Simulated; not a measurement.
The guess for Ti2AlC was made by a generator: random cell by space group and Wyckoff sites (Cmmm, No. 65). Its size is a rough estimate.

```
CELL_PARAMETERS angstrom
2.45777 -2.52516 0.00000
2.45777 2.52516 0.00000
0.00000 0.00000 4.37555
ATOMIC_POSITIONS crystal
Ti 0.00000 0.00000 0.25001
Ti 0.00000 0.00000 0.74999
Al 0.50000 0.50000 0.50000
C 0.50000 0.50000 0.00000
```

All numbers below come from DFT PBE, scalar-relativistic, plane waves, PAW. Cutoff 420 eV, Gaussian smearing, Γ-centred meshes. Cell and atoms relax first on a coarse mesh and then on a finer one. In between, the cell is made exact in the group found at 0.06 Å. In metals the finer mesh still leaves noise of several meV/atom or more. The steps can't lower the symmetry of their start. Collinear spin is switched on along the way, since trial moments persisted in a coarse test.

A guess keeps its type if space group and coordination stay and the shape of the cell changes little (axis ratios within about 15 %, angles within 6°); the volume may change.

Task: Does this structure survive the relaxation?

Result: It doesn't keep its type. The symmetry goes from Cmmm (No. 65) to P4/mmm (No. 123). The volume per atom shrinks by 2.7 %, from 13.6 to 13.2 Å³. The shortest distance goes from 2.19 Å (Al–C and Ti–Ti) to 2.31 Å (Ti–C). Counting neighbours within 15 % of an atom's shortest distance, the start has Al 2, C 2, Ti 2 and the end Al 12, C 8, Ti 5. In detail, at the end Ti is surrounded by 4 C at 2.31 Å, 1 Ti at 2.47 Å, 4 Ti at 2.76 Å and 4 Al at 2.97 Å; around Al lie 4 Al at 2.76 Å and 8 Ti at 2.97 Å; around C lie 8 Ti at 2.31 Å and 4 C at 2.76 Å.

Space group P4/mmm (No. 123). a = 2.761 Å, b = 2.761 Å, c = 6.932 Å, α = 90.00°, β = 90.00°, γ = 90.00°
| atom | site | symmetry | x | y | z |
| --- | --- | --- | --- | --- | --- |
| Ti | 2g | 4mm | 0.0000 | 0.0000 | 0.1778 |
| Al | 1d | 4/mmm | 0.5000 | 0.5000 | 0.5000 |
| C | 1c | 4/mmm | 0.5000 | 0.5000 | 0.0000 |

The last run used collinear spin, a 16×16×8 mesh (in the run's order of axes) for its 4-atom cell and Gaussian smearing of 0.10 eV. Another magnetic order may lie lower. Symmetry constrained the relaxation, so the result can be a saddle point. Another cell of Ti2AlC relaxed alike but without spin, in P6_3/mmc (a Materials Project cell), lies 0.59 eV/atom lower, so this cell isn't the stable form at this level.

Wall-clock times, where recorded: PBE single point (2 runs, 4 atoms), 11 to 26 s each; PBE cell relaxation (3 runs, 4 to 8 atoms), 3.7 to 8.6 min each. They ran on one thread of Intel Xeon at 2.5 GHz (Skylake/Cascade Lake). Launch command: `dft run input.yaml --threads 1 --pin off --max-ram 2560MiB --backend cpu --events-out ev --progress --plain --runs-dir out`. The times give a sense of scale, and aren't a controlled comparison. The hosts were shared, so the times are rough. The program was a development build.
